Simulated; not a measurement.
TiGeSb: a fit and a missing row

TiGeSb, P4/nmm, a = 3.674 Å, c = 8.146 Å. The structure is a COD entry; whether it is the stable form wasn't checked. The program: PBEsol, PAW, 420 eV, Γ-centred 10×10×6 mesh on 6 atoms, Gaussian smearing 0.10 eV; no spin polarisation. Shape and atoms are relaxed at each volume; pressure is positive in compression.

| V (Å³/atom) | P (GPa) |
| --- | --- |
| 16.129 | 18.89 |
| 16.679 | 12.93 |
| 17.229 | 7.89 |
| 17.779 | 3.62 |
| 18.329 | 0.00 |
| 18.879 | -3.06 |
| 19.429 | -5.65 |
| 20.162 | ? |

**Question.** Take V0 = 18.329 Å³/atom, fit the third-order Birch–Murnaghan form to the other rows, and predict the missing pressure.

**Answer.** With the Eulerian strain f = ½[(V0/V)^(2/3) − 1] and y = P/[3f(1 + 2f)^(5/2)], the form is the line y = B0 + 1.5 B0 (B0′ − 4) f. Rows (f, y): 0.04449, 114.4; 0.03245, 113.5; 0.02106, 112.6; 0.01026, 111.8; -0.00976, 109.8; -0.01905, 108.9. Means f = 0.01324, y = 111.83; Σ(Δf)² = 0.002987, ΣΔfΔy = 0.2598; the slope is their ratio. y = 110.7 + 86.97 f GPa, so B0 = 110.7 GPa and B0′ = 4 + 2 × (86.97)/(3 × 110.7) = 4.52. At V = 20.162, f = -0.03078, y = 108.02 and P = -8.51 GPa. The run gave -8.49 GPa, so the fit is 0.02 GPa too low, within twice the rms miss on the fitted rows (0.01 GPa). The form still works here, 22 % of the fitted range beyond its end.

Wall-clock times with 6 atoms in the input, where recorded: PBEsol fixed-volume relaxation (7 runs), 79 s to 2.1 min each; PBEsol cell relaxation, 3.3 min. They ran on one thread of Arm Neoverse V2. This isn't a like-for-like benchmark. The hosts were shared with other jobs. The program was a development build.
